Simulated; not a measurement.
**Does relaxation matter for the field gradients of LuPO4?**

Start: a COD entry (listed for 1073 K).

Space group I4_1/amd:1 (No. 141); a = 6.8214, c = 5.9893 Å.

| site | Wyckoff | site symmetry | x | y | z |
| --- | --- | --- | --- | --- | --- |
| Lu | 4a | -4m2 | 0.0000 | 0.5000 | 0.2500 |
| P | 4b | -4m2 | 0.0000 | 0.0000 | 0.5000 |
| O | 16h | .m. | 0.0000 | 0.1768 | 0.3425 |

One atom of each set is listed; the run and its k-mesh use a cell of 12 atoms with edges of 5.68, 5.68, 5.68 Å.

Level of theory: DFT, PBE, plane waves and PAW, scalar-relativistic, 420 eV cutoff, Γ-centred 5×5×5 k-points, Fermi–Dirac smearing 0.02 eV.

The largest force at the start is 1.2 eV/Å. Relaxing the ions at fixed cell moves them by 0.032 Å at most (atom 10, O) and 0.026 Å rms. End positions:

Lu (0.0000, 0.5000, 0.2500)
P (0.0000, 0.0000, 0.5000)
O (0.0000, 0.1770, 0.3372)

```csv
site,moved (Å),first shell before,first shell after,V_zz before (10²¹ V/m²),η before
Lu,0.000,8 O at 2.27–2.38 Å,8 O at 2.26–2.35 Å,-2.54,0.00
P,0.000,4 O at 1.53 Å,4 O at 1.55 Å,-0.37,0.00
O,0.032,"1 P at 1.53 Å, 2 Lu at 2.27–2.38 Å","1 P at 1.55 Å, 2 Lu at 2.26–2.35 Å",8.77,0.28
```

Question: What are V_zz and η after the relaxation?

Answer: 

```
site  V_zz after  η after  change of V_zz
  Lu       -3.73     0.00           -1.19
   P       -0.64     0.00           -0.27
   O        9.33     0.21           +0.56
```

The largest change of V_zz is on Lu, from -2.54 to -3.73. In per cent, |V_zz| changes by +47 on Lu, +6 on O (all sites that start above 0.5).

Without spin–orbit coupling the gradients at and beside Lu can be off by some per cent, at some sites by more.

Run times: of two timed runs behind this (inputs of 12 atoms), the shorter needed 18 s of wall time and the longer 62 s, on one thread of Arm Neoverse V2. Launch command: `dft run input.yaml --threads 1 --pin off --max-ram 2560MiB --backend cpu --events-out ev --progress --plain --runs-dir out`. The hosts were shared, and the program was a development build.
